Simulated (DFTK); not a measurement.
# TiSe2 (P-3m1) in DFTK: further runs

The runs below take TiSe2 through band structure, equation of state, single point, with PBEsol, AM05, PBE.

The COD entry that gives the cell may itself be a prediction, so a difference from it is no test against experiment.

All numbers are computed with DFTK 0.8.2; they aren't measurements. Logs are shortened: lines on timing, memory, paths and dates and some standing lists are left out, and cuts for length are marked.

## (1) The crystal as given

It takes space group P-3m1 (No. 164, trigonal). The conventional cell has a = 3.536 Å, b = 3.536 Å, c = 6.004 Å, α = 90.00°, β = 90.00°, γ = 120.00°. Around Se (site symmetry 3m) lie 3 Ti at 2.55 Å. Around Ti (site symmetry -3m) lie 6 Se at 2.55 Å.

## (2) Band structure, PBEsol

Contents of run.jl:

```julia
using DFTK
using PseudoPotentialData
using Unitful, UnitfulAtomic
using LinearAlgebra, Printf
using AtomsBase
include("save.jl")
disable_threading()

cell = [[3.536, 0.0, 0.0],
        [-1.768, 3.0622658278, 0.0],
        [0.0, 0.0, 6.004]]u"Å"
system = periodic_system([:Se => [0.6666666667, 0.3333333333, 0.7448],
                          :Se => [0.3333333333, 0.6666666667, 0.2552],
                          :Ti => [0.0, 0.0, 0.0]],
                         cell; fractional=true)
lattice   = austrip.(hcat(cell_vectors(system)...))
symbols   = atomic_symbol(system, :) .|> Symbol
positions = [lattice \ austrip.(position(system, i)) for i in 1:length(system)]
pseudopotentials = Dict(:Se => "Se.upf", :Ti => "Ti.upf")
elements = Dict(s => ElementPsp(s, pseudopotentials; rcut=10.0) for s in unique(symbols))
atoms    = [elements[s] for s in symbols]

build_model(lattice, positions; symmetries=true) =
    model_DFT(lattice, atoms, positions;
              functionals=PBEsol(),
              temperature=austrip(0.05u"eV"),
              smearing=Smearing.FermiDirac(),
              symmetries)
Ecut  = 35.0  # hartree
kgrid = [7, 7, 4]
tol   = 1e-6
to_GPa = ustrip(uconvert(u"GPa", 1u"hartree/bohr^3"))

model = build_model(lattice, positions)
basis = PlaneWaveBasis(model; Ecut, kgrid)
display(basis)
scfres = self_consistent_field(basis;
                               tol,
                               nbandsalg=AdaptiveBands(model; n_bands_converge=17))
display(scfres.energies)
@printf "Fermi level: %.6f eV\n" ustrip(auconvert(u"eV", something(scfres.εF, NaN)))
forces = compute_forces_cart(scfres)
println("Forces (eV/Å)")
for (s, f) in zip(symbols, forces)
    @printf "%-3s %12.6f %12.6f %12.6f\n" s ustrip.(auconvert.(u"eV/Å", f))...
end
stress = compute_stresses_cart(scfres)
println("Stress (GPa)")
display(round.(stress * to_GPa; digits=4))
println("Levels at the first k-point (eV): ", round.(ustrip.(auconvert.(u"eV", scfres.eigenvalues[1][1:scfres.n_bands_converge])); digits=4))
save_scf!(scfres; forces, stress)

points = Dict("G" => [0.0, 0.0, 0.0], "A" => [0.0, 0.0, 0.5], "H" => [0.3333333333, 0.3333333333, 0.5], "K" => [0.3333333333, 0.3333333333, 0.0], "L" => [0.5, 0.0, 0.5], "M" => [0.5, 0.0, 0.0])
segments = [("G", "M", 6), ("M", "K", 4), ("K", "G", 7), ("G", "A", 3), ("A", "L", 6), ("L", "H", 4), ("H", "A", 7), ("L", "M", 3), ("K", "H", 3)]
kcoords = vcat([[points[a] + t * (points[b] - points[a]) for t in range(0, 1, n)] for (a, b, n) in segments]...)
bands = compute_bands(scfres, ExplicitKpoints(kcoords); n_bands=19, tol=1e-5)
for (k, ε) in zip(bands.basis.kpoints, bands.eigenvalues)
    @printf "%d %8.4f %8.4f %8.4f " k.spin k.coordinate...
    println(join([@sprintf("%9.4f", e) for e in ustrip.(auconvert.(u"eV", ε .- scfres.εF))]))
end
results["band_energies"] = rows(bands.eigenvalues); results["band_kpoints"] = rows(kcoords)
```

Potentials or basis: SG15 1.2 (PBE).

On the command line:

```console
> julia --threads=1 run.jl  # save.jl only writes the numbers to a file and isn't shown; printed stress counts tension as positive; times include loading and compiling
```

Standard output:

```text
PlaneWaveBasis discretization:

    Ecut                 : 35.0 Ha
    fft_size             : (40, 40, 64), 102400 total points
    kgrid                : MonkhorstPack([7, 7, 4])
    num.   red. kpoints  : 196
    num. irred. kpoints  : 28

    Discretized Model(gga_x_pbe_sol+gga_c_pbe_sol, 3D):
        lattice (in Bohr)    : [6.68207   , -3.34104  , 0         ]
                               [0         , 5.78684   , 0         ]
                               [0         , 0         , 11.3459   ]
        unit cell volume     : 438.73 Bohr³

        atoms                : Se₂Ti
        atom potentials      : ElementPsp(:Se, "Se.upf")
                               ElementPsp(:Se, "Se.upf")
                               ElementPsp(:Ti, "Ti.upf")

        num. electrons       : 24
        spin polarization    : none
        temperature          : 0.0018375 Ha
        smearing             : DFTK.Smearing.FermiDirac()

        terms                : Kinetic()
                               AtomicLocal()
                               AtomicNonlocal()
                               Ewald(nothing)
                               PspCorrection()
                               Hartree()
                               Xc(gga_x_pbe_sol, gga_c_pbe_sol)
                               Entropy()
n     Energy            log10(ΔE)   log10(Δρ)   Diag   Δtime
---   ---------------   ---------   ---------   ----   ------
  1   -76.52670367672                   -0.71    5.3    11.3s
  2   -76.58895939647       -1.21       -0.98    2.0    5.78s
  3   -76.60234583990       -1.87       -1.36    3.0    6.55s
  4   -76.60310714516       -3.12       -1.87    2.0    5.53s
  5   -76.60329659271       -3.72       -2.30    1.8    4.92s
  6   -76.60331306760       -4.78       -3.06    2.2    5.46s
  7   -76.60331396897       -6.05       -3.43    2.8    5.88s
  8   -76.60331404460       -7.12       -4.08    1.9    4.93s
  9   -76.60331404931       -8.33       -4.38    2.7    6.01s
 10   -76.60331405006       -9.12       -4.70    1.6    5.40s
 11   -76.60331405017       -9.97       -5.30    1.8    6.03s
 12   -76.60331405019      -10.75       -5.76    2.7    7.49s
 13   -76.60331405019      -12.19       -6.10    2.0    5.77s
Energy breakdown (in Ha):
    Kinetic             27.9902573
    AtomicLocal         -67.2239288
    AtomicNonlocal      -1.6822604
    Ewald               -49.2603648
    PspCorrection       1.6977592
    Hartree             23.0294422
    Xc                  -11.1538856
    Entropy             -0.0003332

    total               -76.603314050190
Fermi level: 6.022587 eV
Forces (eV/Å)
Se     -0.000000     0.000000    -0.026837
Se      0.000000    -0.000000     0.026837
Ti      0.000000    -0.000000     0.000000
Stress (GPa)
3×3 StaticArraysCore.SMatrix{3, 3, Float64, 9} with indices SOneTo(3)×SOneTo(3):
 2.1911   0.0      0.0
 0.0      2.1911  -0.0
 0.0     -0.0      0.3993
Levels at the first k-point (eV): [-51.5205, -27.6896, -27.6805, -27.6805, -7.9582, -6.4948, 0.5778, 3.7115, 3.7115, 6.2249, 6.4913, 6.4913, 6.5203, 6.5203, 6.6561, 9.4061, 9.4061]
1   0.0000   0.0000   0.0000  -57.5431 -33.7122 -33.7032 -33.7032 -13.9808 -12.5174  -5.4448  -2.3111  -2.3111   0.2023   0.4687   0.4687   0.4977   0.4977   0.6335   3.3835   3.3835   5.4715   5.6056
1   0.1000   0.0000   0.0000  -57.5424 -33.7120 -33.7102 -33.7051 -13.8714 -12.4806  -5.2991  -2.5731  -2.2801  -0.6401  -0.1756   0.1548   0.5229   1.0004   1.0489   3.0787   3.3397   6.1818   6.3140
1   0.2000   0.0000   0.0000  -57.5405 -33.7350 -33.7103 -33.7053 -13.5627 -12.3841  -4.8803  -3.1359  -2.2161  -2.1515  -0.7643  -0.3397   0.3828   1.2719   1.3457   3.0725   3.3573   6.9380   7.3690
1   0.3000   0.0000   0.0000  -57.5381 -33.7632 -33.7168 -33.6991 -13.1180 -12.2717  -4.2696  -3.9005  -3.2987  -2.1920  -1.2082  -1.1691   0.2292   1.3970   1.5434   3.3407   3.5177   6.6832   7.2511
1   0.4000   0.0000   0.0000  -57.5362 -33.7859 -33.7219 -33.6941 -12.6566 -12.2197  -4.8743  -3.7194  -3.4873  -2.2410  -2.0540  -1.3551   0.1174   1.3906   1.7358   3.3233   3.6761   6.3075   6.7094
1   0.5000   0.0000   0.0000  -57.5354 -33.7945 -33.7239 -33.6922 -12.3518 -12.3081  -5.2498  -3.8273  -2.7969  -2.7540  -2.2776  -1.3998   0.0770   1.3915   1.7733   3.2329   3.7357   6.0612   6.7038
[... 35 lines left out ...]
1   0.3333   0.3333   0.2500  -57.5345 -33.7662 -33.7662 -33.6898 -12.1829 -12.1829  -4.2020  -4.2020  -4.1855  -2.7427  -2.3194  -2.3194   1.1130   1.4415   1.4415   3.0428   3.0428   6.3213   7.8460
1   0.3333   0.3333   0.5000  -57.5345 -33.7662 -33.7662 -33.6898 -12.1809 -12.1809  -4.3491  -4.3491  -3.8719  -3.1891  -2.0707  -2.0707   1.1179   1.2728   1.2728   3.4853   3.4853   6.8603   6.8603
```

Run time: 4 min. Hardware: 1 thread of Intel Xeon Platinum 8488C (Sapphire Rapids), shared host; peak memory 2 GiB.

Results:

| Quantity | Value |
| --- | --- |
| Free energy | -2084.4824 eV |
| Largest force | 0.027 eV/Å |
| Band gap on the k mesh | none (metal or under the smearing width) |

Forces on the atoms (eV/Å):
```
Se   0.000  0.000 -0.027
Se   0.000  0.000  0.027
Ti   0.000  0.000  0.000
```

Levels at the corners of the path, in eV from the Fermi level:
| point | band 10 | band 11 | band 12 | band 13 | band 14 | band 15 |
| --- | --- | --- | --- | --- | --- | --- |
| Γ | 0.20 | 0.47 | 0.47 | 0.50 | 0.50 | 0.63 |
| M | -2.75 | -2.28 | -1.40 | 0.08 | 1.39 | 1.77 |
| K | -2.60 | -2.60 | -2.41 | 1.11 | 1.66 | 1.66 |
| Γ | 0.20 | 0.47 | 0.47 | 0.50 | 0.50 | 0.63 |
| A | -2.25 | 0.27 | 0.27 | 0.45 | 0.45 | 1.23 |
| L | -2.50 | -1.22 | -0.99 | -0.19 | 1.39 | 1.74 |
| H | -3.19 | -2.07 | -2.07 | 1.12 | 1.27 | 1.27 |
| A | -2.25 | 0.27 | 0.27 | 0.45 | 0.45 | 1.23 |
| L | -2.50 | -1.22 | -0.99 | -0.19 | 1.39 | 1.74 |
| M | -2.75 | -2.28 | -1.40 | 0.08 | 1.39 | 1.77 |
| K | -2.60 | -2.60 | -2.41 | 1.11 | 1.66 | 1.66 |
| H | -3.19 | -2.07 | -2.07 | 1.12 | 1.27 | 1.27 |

Caveat: the cutoff is short for these potentials, so energies and forces aren't converged, fitted volumes are rough and the log's stress (off by 3 to 10 GPa or more in trials) isn't used; the potentials were made for another functional, which shifts forces and pressure; this functional lacks dispersion, which binds the layers, so the pressure and a relaxed spacing across them are unreliable.

## (3) Equation of state, AM05

Contents of run.jl:

```julia
using DFTK
using PseudoPotentialData
using Unitful, UnitfulAtomic
using LinearAlgebra, Printf
include("save.jl")
disable_threading()

# lattice vectors are the columns
lattice = austrip(1u"Å") * [         3.536         -1.768            0.0;
                      0.0   3.0622658278            0.0;
                      0.0            0.0          6.004]
symbols   = [:Se, :Se, :Ti]
positions = [[0.6666666667, 0.3333333333, 0.7448],
             [0.3333333333, 0.6666666667, 0.2552],
             [0.0, 0.0, 0.0]]
pseudopotentials = Dict(:Se => "Se.upf", :Ti => "Ti.upf")
elements = Dict(s => ElementPsp(s, pseudopotentials; rcut=10.0) for s in unique(symbols))
atoms    = [elements[s] for s in symbols]

build_model(lattice, positions; symmetries=true) =
    model_DFT(lattice, atoms, positions;
              functionals=[:gga_x_am05, :gga_c_am05],
              temperature=austrip(0.05u"eV"),
              smearing=Smearing.FermiDirac(),
              symmetries)
Ecut  = 30.0  # hartree
kgrid = [5, 5, 3]
tol   = 1e-6
to_GPa = ustrip(uconvert(u"GPa", 1u"hartree/bohr^3"))

results["points"] = []
for scale in [0.94, 0.96, 0.98, 1.0, 1.02, 1.04, 1.06]
    println("\n=== scale = ", scale)
    model = build_model(cbrt(scale) * lattice, positions)
    basis = PlaneWaveBasis(model; Ecut, kgrid)
    t0 = time()
    scfres = self_consistent_field(basis;
                                   tol,
                                   nbandsalg=AdaptiveBands(model; n_bands_converge=28))
    seconds = time() - t0
    @printf "SCF: %d iterations, %.1f s\n" scfres.n_iter seconds
    forces = compute_forces_cart(scfres)
    stress = compute_stresses_cart(scfres)
    @printf "V = %.5f Å^3  F = %.8f Ha  max force = %.5f eV/Å  p = %.4f GPa\n" ustrip(auconvert(u"Å^3", model.unit_cell_volume)) scfres.energies.total ustrip(auconvert(u"eV/Å", maximum(norm, forces))) (-tr(stress) / 3 * to_GPa)
    push!(results["points"], save_scf!(scfres; forces, stress, d=Dict{String,Any}("seconds" => seconds, "n_matvec" => get(scfres, :n_matvec, 0))))
end

# third-order Birch-Murnaghan fit in x = V^(-2/3)
V = [0.94, 0.96, 0.98, 1.0, 1.02, 1.04, 1.06] * abs(det(lattice))
E = [p["total"] for p in results["points"]]
x = V .^ (-2 / 3)
c = [x .^ 0 x x .^ 2 x .^ 3] \ E
Δ = c[3]^2 - 3c[2] * c[4]
if Δ > 0
    x0 = (-c[3] + sqrt(Δ)) / 3c[4]
    B0 = 4 / 9 * x0^(7 / 2) * (2c[3] + 6c[4] * x0)
    @printf "V0 = %.4f Å^3  B0 = %.2f GPa\n" ustrip(auconvert(u"Å^3", x0^(-3 / 2))) B0 * to_GPa
end
```

Potentials or basis: SPMS 1.0 (PBE).

On the command line:

```console
> julia --threads=1 run.jl  # save.jl only writes the numbers to a file and isn't shown; printed stress counts tension as positive; times include loading and compiling
```

Wall time 11 min (1 thread of Intel Xeon Platinum 8488C (Sapphire Rapids), shared host); peak memory 1.6 GiB.

The run converged. Its results:

| Quantity | Value |
| --- | --- |
| Equilibrium volume | 21.06 Å³/atom (rough: see the caveat) |
| Bulk modulus at fixed shape and positions | 86 GPa (rough) |

Energy against volume, from the lowest point:
| volume (Å³/atom) | energy (meV/atom) |
| --- | --- |
| 20.371 | 6.05 |
| 20.804 | 0.47 |
| 21.237 | 0.00 |
| 21.671 | 4.13 |
| 22.104 | 12.40 |
| 22.538 | 24.39 |
| 22.971 | 39.75 |

Caveat: the k mesh is coarse (spacing up to 0.41 Å⁻¹), so the values aren't converged; the cutoff is short for these potentials, so energies and forces aren't converged, fitted volumes are rough and the log's stress (off by 3 to 10 GPa or more in trials) isn't used; the cell was scaled at fixed shape and fractional positions, which overstates the stiffness of a crystal with free parameters, most of all of layers and chains; the potentials were made for another functional, which shifts forces and pressure; this functional lacks dispersion, which binds the layers, so the pressure and a relaxed spacing across them are unreliable.

## (4) Single point, AM05, 20.37 Å³/atom (volume scaled by 0.94)

run.jl is that of step 3.

On the command line:

```console
> julia --threads=1 run.jl  # one pass of the loop, scale = 0.94; save.jl only writes the numbers to a file and isn't shown; printed stress counts tension as positive; times include loading and compiling
```

Run time: 48 s. Hardware: 1 thread of Intel Xeon Platinum 8488C (Sapphire Rapids), shared host.

Results (log left out):

```yaml
Free_energy: -7829.1146 eV
Largest_force: 0.501 eV/Å
Band_gap_on_the_k_mesh: none (metal or under the smearing width)
```

Caveat: the k mesh is coarse (spacing up to 0.42 Å⁻¹), so the values aren't converged; the cutoff is short for these potentials, so energies and forces aren't converged, fitted volumes are rough and the log's stress (off by 3 to 10 GPa or more in trials) isn't used; the potentials were made for another functional, which shifts forces and pressure; this functional lacks dispersion, which binds the layers, so the pressure and a relaxed spacing across them are unreliable.

[end of part 1 of 2]
